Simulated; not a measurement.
Crystal: Hf.

```
CELL_PARAMETERS angstrom
-1.80500 1.80500 1.80500
1.80500 -1.80500 1.80500
1.80500 1.80500 -1.80500
ATOMIC_POSITIONS crystal
Hf 0.00000 0.00000 0.00000
```

This isn't the form of Hf at room conditions, which is hcp.

Base run:

```yaml
Program: an electronic-structure code
Functional: PBEsol
Potentials_or_basis: all-electron LAPW, non-relativistic
Cutoff: 209 eV
Density_cutoff: 836 eV
Basis_error_allowed: 0.001 eV/atom
k_mesh: 10 × 10 × 10
Occupations: fermi-dirac, width 0.05 eV
Spin: no spin polarisation
```

Its results: pressure -6.6 GPa.

Task: After a change of settings the same cell gave: pressure -9.0 GPa. Which change was it?
A. potentials or basis from all-electron LAPW, non-relativistic to all-electron PAW datasets made for the crystal
B. functional from PBEsol to LDA; potentials or basis from all-electron LAPW, non-relativistic to all-electron LAPW, scalar-relativistic
C. functional from PBEsol to r2SCAN; potentials or basis from all-electron LAPW, non-relativistic to all-electron LAPW, scalar-relativistic

Result: A.

Caveats: relativity is left out, which matters for the heavier elements (some runs).

Not every run made on this cell is shown here.

Wall times: PBEsol band structure (5 runs), 3.2 to 6 s each; PBEsol single point, 4.3 s; LDA band structure, 6 s; r2SCAN single point, 6.9 s. They ran on one thread of various Arm Neoverse and Intel Xeon processors. Each time covers all that its run computed. The hosts were shared, and the program was a development build.
